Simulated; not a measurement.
## ScCu: strain energy, fitted

ScCu, Pm-3m, a = 3.209 Å. The structure is a COD entry; whether it is the stable form wasn't checked. The program: PBEsol, PAW, 420 eV, Γ-centred 16×16×16 mesh on 2 atoms, Gaussian smearing 0.10 eV; no spin polarisation. Series: equal strain along all axes, cell held, atoms fixed by symmetry; x is the strain in per cent. y is the free energy over the unstrained cell, V0 = 16.529 Å³/atom.

```tsv
x (%)	y (meV/atom)
-3.0	?
-2.0	19.32
-1.0	4.62
0.0	0.00
1.0	4.54
2.0	17.39
3.0	37.76
```

Problem. Fit y = c2 x² + c3 x³ to the other rows, turn c2 into a modulus, and predict the missing energy.

Solution. Least squares on the rows shown. y = 4.5791 x² − 0.12656 x³. In eV per unit strain² c2 is 45.79; the stiffness is B for this strain (E = 9/2 B V0 ε², shape held): 2 × 45.79 × 160.2 / (9 × 16.529) = 99 GPa. The unstrained cell keeps some stress along the strain, worth a slope of 0.11 meV/atom per %, which the form leaves out. At x = -3.0 the fit asked for gives 44.63 meV/atom. The run gave 45.09 meV/atom, so the fit is 0.46 meV/atom too low, 1 % of the span of the series, against an rms of 0.07 meV/atom on the fitted rows. The row lies outside the fitted range. With a term in x⁴ added, a fit to the same known rows predicts 44.25 meV/atom, further off still.

Cost: 7 runs of about 0.71 core-minutes in all, on Arm Neoverse V1 (shared hosts).